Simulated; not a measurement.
# ZnCdTe2: a trial structure relaxed

The task: take a trial cell of ZnCdTe2 to zero force and stress.

Program: an electronic-structure code. Level of theory: DFT PBE, scalar-relativistic, plane waves, PAW. These are calculated values, not measurements.

### Step 1. The system as given

It takes space group P-4m2 (No. 115, tetragonal). Conventional cell: a = 4.240 Å, b = 4.240 Å, c = 5.996 Å, α = 90.00°, β = 90.00°, γ = 90.00°. Zn (site symmetry -4m2) is surrounded by 4 Te at 2.60 Å. Cd (site symmetry -4m2) is surrounded by 4 Te at 2.60 Å. Around Te (site symmetry 2mm) lie 2 Zn at 2.60 Å and 2 Cd at 2.60 Å.

As a file:

```xyz
4
Lattice="4.2399 0.0000 0.0000 0.0000 4.2399 0.0000 0.0000 0.0000 5.9961" Properties=species:S:1:pos:R:3 pbc="T T T"
Zn    0.0000    0.0000    2.9981
Cd    2.1200    2.1200    0.0000
Te    0.0000    2.1200    4.4971
Te    2.1200    0.0000    1.4990
```

The start is an ordering of an alloy on its end members' structure types: elements ordered on the sites of the ZnTe type, Zn/Cd on Zn (P-4m2, No. 115).

### Step 2. A first look at the guess

input.yaml reads:

```yaml
crystal:
  lattice:
    - [4.23991181, 0.0, 0.0]
    - [0.0, 4.23991181, 0.0]
    - [0.0, 0.0, 5.99614078]
  atoms:
    - { symbol: Zn, position: [0.0, 0.0, 0.5] }
    - { symbol: Cd, position: [0.5, 0.5, 0.0] }
    - { symbol: Te, position: [0.0, 0.5, 0.75] }
    - { symbol: Te, position: [0.5, 0.0, 0.25] }
basis:
  ecutwfc: 420
kpoints:
  mp_grid: { grid: [4, 4, 4] }
hamiltonian:
  xc: pbe
scf:
  occupations: { method: gaussian, width: 0.1 }
  lower_state_search: "off"
output:
  forces: true
  stress: true
  eigenvalues: true
```

Started as:

```bash
$ dft run input.yaml --threads 1 --pin off --max-ram 2560MiB --backend cpu --events-out ev --progress --plain --runs-dir out
```

Log:

```text
Warning: RAYON_NUM_THREADS=1 ignored (pool sized by the plan → 1); use --threads N
Engine: dft, x86_64-unknown-linux-gnu
Pseudopotentials: kind: paw
Pseudopotential: Zn, paw, valence charge 12, recommended cutoff 420 eV (normal), Zn.paw
Pseudopotential: Cd, paw, valence charge 20, recommended cutoff 420 eV (normal), Cd.paw
Pseudopotential: Te, paw, valence charge 16, recommended cutoff 420 eV (normal), Te.paw
Functional definition: PBE
  parameter kappa = 0.804
  parameter beta = 0.06672455060314922
  exchange = pbe_x(kappa = kappa, mu = beta*pi^2/3)
  correlation = pbe_c(beta = beta)
Crystal: 4 atoms, lattice volume = 107.792 Å³
Basis set: ecut = 420 eV, 2101 PW (Γ), exchange–correlation on 60×60×90 points (8 copies of the dense FFT grid, shifted against one another)
Bands: 39, of which v1, the nominal top of the filled ones, is band 32 counted from 1 (31 counted from 0)
Symmetry: 8 space group operations
Space group: P-4m2 (ITA 115), of the structure as read, at distance tolerance 4.8e-5 Å
k-points: 18 of 64 (time reversal used)
Non-local potential: Zn, projectors of the file, l = 0: 2, l = 1: 2, l = 2: 3, l = 3: 1
Non-local potential: Cd, projectors of the file, l = 0: 3, l = 1: 2, l = 2: 2, l = 3: 1
Non-local potential: Te, projectors of the file, l = 0: 2, l = 1: 2, l = 2: 2, l = 3: 2
PAW form: soft (Blöchl's): semilocal exchange-correlation on the pseudo side does not see the compensation charge
PAW one-centre angular grid: Zn, 590 points (default); XC on 64 Gauss nodes
PAW one-centre angular grid: Cd, 590 points (default); XC on 64 Gauss nodes
PAW one-centre angular grid: Te, 590 points (default); XC on 64 Gauss nodes
Initial density: superposition of atomic densities (neutral atoms: chi_scale 0, normalization atom), corrected by the library's trained network
Initial wavefunctions: pseudopotential atomic-orbital guess
Functional: x = pbe(κ = 0.804, μ = 0.2195149727645171), c = pbe(β = 0.06672455060314922)
SCF iter   1: F=—  HF=-25534.217407 eV  |F-HF|=—  |Δ(HF+E_count)|=         —  Δρ=8.80e-4  dr2=6.22e-4  ethr=1.77e-3  ⟨swp⟩=7.9  Hψ=3044  notcnv=0
preconditioner: auto → Resta (q_TF=auto, 2.501 Å⁻¹)  ε∞=4.5  [insulator: Δε(μ)=1.446 eV  Ē_g=11.519 eV  σ=0.100 eV  W_gap=1.00  n_scr=28 (ndim 8)  ℏωp=21.5 eV  f_vac=0.108  D(μ)=0.00/eV (n_scr^D=0)  ε∞_Penn≈4.5]
SCF iter   2: F=—  HF=-25534.218106 eV  |F-HF|=—  |Δ(HF+E_count)|=   6.98e-4  Δρ=4.89e-4  dr2=3.14e-4  ethr=9.71e-7  ⟨swp⟩=3.1  Hψ=1731  notcnv=0
SCF iter   3: F=—  HF=-25534.218077 eV  |F-HF|=—  |Δ(HF+E_count)|=   2.81e-5  Δρ=2.51e-4  dr2=9.15e-5  ethr=4.91e-7  ⟨swp⟩=2.0  Hψ=848  notcnv=0
automatic band count: iteration 3 solves 38 bands in place of 39: the levels show a gap, and the empty bands left out lie too high to hold charge; the band table lists the bands solved (type scf.n_extra_bands for more)
SCF iter   4: F=—  HF=-25534.218066 eV  |F-HF|=—  |Δ(HF+E_count)|=   1.18e-5  Δρ=1.63e-4  dr2=2.35e-5  ethr=1.43e-7  ⟨swp⟩=2.0  Hψ=986  notcnv=0
SCF iter   5: F=—  HF=-25534.218058 eV  |F-HF|=—  |Δ(HF+E_count)|=   7.87e-6  Δρ=4.99e-5  dr2=3.10e-6  ethr=3.68e-8  ⟨swp⟩=2.0  Hψ=853  notcnv=0
SCF iter   6: F=—  HF=-25534.218060 eV  |F-HF|=—  |Δ(HF+E_count)|=   1.74e-6  Δρ=2.61e-5  dr2=7.94e-7  ethr=4.85e-9  ⟨swp⟩=2.0  Hψ=756  notcnv=0
SCF iter   7: F=-25534.218060 eV  HF=-25534.218060 eV  |F-HF|=2.21e-8  |Δ(HF+E_count)|=   5.30e-7  Δρ=6.78e-6  dr2=5.70e-8  ethr=1.56e-10  ⟨swp⟩=6.4  Hψ=3095  notcnv=0
SCF 1 converged in 7 iterations: F = -25534.218060 eV  dr2 = 5.70e-8
SCF converged after 7 iterations
Free energy (F): -25534.218060 eV
Harris-Foulkes:  -25534.218060 eV  (|F-HF|=2.21e-8)
Internal energy: -25534.218060 eV  (E = F + TS)
E sigma→0 (E₀):  -25534.218060 eV
Fermi energy:    10.243574 eV
--- Per-component energies (eV) ---
  E_band       = -950.707292
  E_kinetic    = 1004.951827
  E_local      = -8308.380742  (includes V_loc(G=0)·N_el)
  E_nonlocal   = 26.330748
  E_hartree    = 4254.394845
  E_xc         = -566.548340
  E_vxc        = -487.429646  (∫ρ·V_xc dr)
  E_paw        = -15234.934045  (= ΣΔE_a)
  E_vpaw       = -1694.972175  (= ΣTr[D̂ρ^β])
  E_aug_tail   = -0.000705  (compensation charges beyond the density's cutoff)
  E_ewald      = -6710.031648
  E_smearing   = -0.000000  (= −TS)
  E_closure    = 0.000000  (closes the sum)
  Σ components = -25534.218060   (vs F -25534.218060, Δ=0.00e0)
--- Forces (eV/Å), atoms counted from 1 ---
  atom   1  Zn    -0.00000000     0.00000000     0.00000000
  atom   2  Cd    -0.00000000     0.00000000     0.00000000
  atom   3  Te     0.00000000    -0.00000000    -1.70155043
  atom   4  Te    -0.00000000    -0.00000000     1.70155043
  max |Σ_I F_I| component: 2.41e-16 eV/Å
--- Stress (GPa, compression-positive) ---
       13.221644       0.000000       0.000000
        0.000000      13.221644      -0.000000
        0.000000      -0.000000      12.685617
  P = ⅓ Tr σ = 13.0430 GPa (130.430 kbar)
--- Band table (eV; the first three rows and the last of 18) ---
  k-point 0: bands = ["-93.3029", "-54.3715", "-54.3715", "-54.3700", "-27.0170", "-27.0170", "-27.0075", "-27.0060", "-26.9972", "-26.9972", "-26.9915", "-26.9910", "-26.9863", "-26.9848", "-2.9725", "-1.9629", "0.4017", "0.4017", "0.5879", "0.7481", "0.8904", "2.3439", "2.3439", "2.4142", "2.5353", "2.5828", "4.0833", "6.9172", "6.9172", "9.5070", "9.5169", "9.5169", "10.9648", "11.6381", "11.9066", "13.8490", "13.8490", "13.8596"]
  k-point 1: bands = ["-93.3029", "-54.3715", "-54.3715", "-54.3700", "-27.0169", "-27.0169", "-27.0074", "-27.0061", "-26.9973", "-26.9973", "-26.9914", "-26.9911", "-26.9861", "-26.9850", "-2.8351", "-2.1127", "0.4001", "0.4001", "0.5868", "0.7399", "0.7482", "2.3345", "2.3345", "2.3643", "2.4850", "2.5352", "4.8583", "7.1914", "7.1914", "8.1636", "8.9525", "8.9525", "11.6245", "12.1412", "12.5582", "13.1999", "14.6475", "14.6475"]
  k-point 2: bands = ["-93.3029", "-54.3715", "-54.3715", "-54.3700", "-27.0169", "-27.0169", "-27.0072", "-27.0063", "-26.9973", "-26.9973", "-26.9914", "-26.9912", "-26.9857", "-26.9855", "-2.5302", "-2.4330", "0.3984", "0.3984", "0.5677", "0.6269", "0.7483", "2.3080", "2.3252", "2.3252", "2.4641", "2.5351", "6.4025", "6.4090", "7.8299", "7.8299", "8.0816", "8.0816", "11.9939", "12.2280", "13.0958", "13.2712", "16.1351", "16.1351"]
  k-point 17: bands = ["-93.3029", "-54.3717", "-54.3717", "-54.3699", "-27.0181", "-27.0177", "-27.0045", "-27.0045", "-26.9980", "-26.9978", "-26.9895", "-26.9895", "-26.9863", "-26.9863", "-1.9535", "-1.9535", "0.5560", "0.5604", "0.7103", "1.1042", "1.1042", "2.4182", "2.4316", "2.4882", "2.6886", "2.6886", "4.1761", "4.2434", "6.2459", "6.3118", "6.3933", "6.3933", "13.8868", "14.1959", "14.1959", "14.8536", "15.3429", "15.3429"]
```

Run time: 9.3 s. Hardware: 1 thread of Intel Xeon at 2.70GHz, shared host; peak memory 0.39 GiB.

From the probe: pressure 13.0 GPa, largest force 1.70 eV/Å, gap on this mesh 1.45 eV. A cheap, loose relaxation comes first.

(Continued in part 2 of 3.)
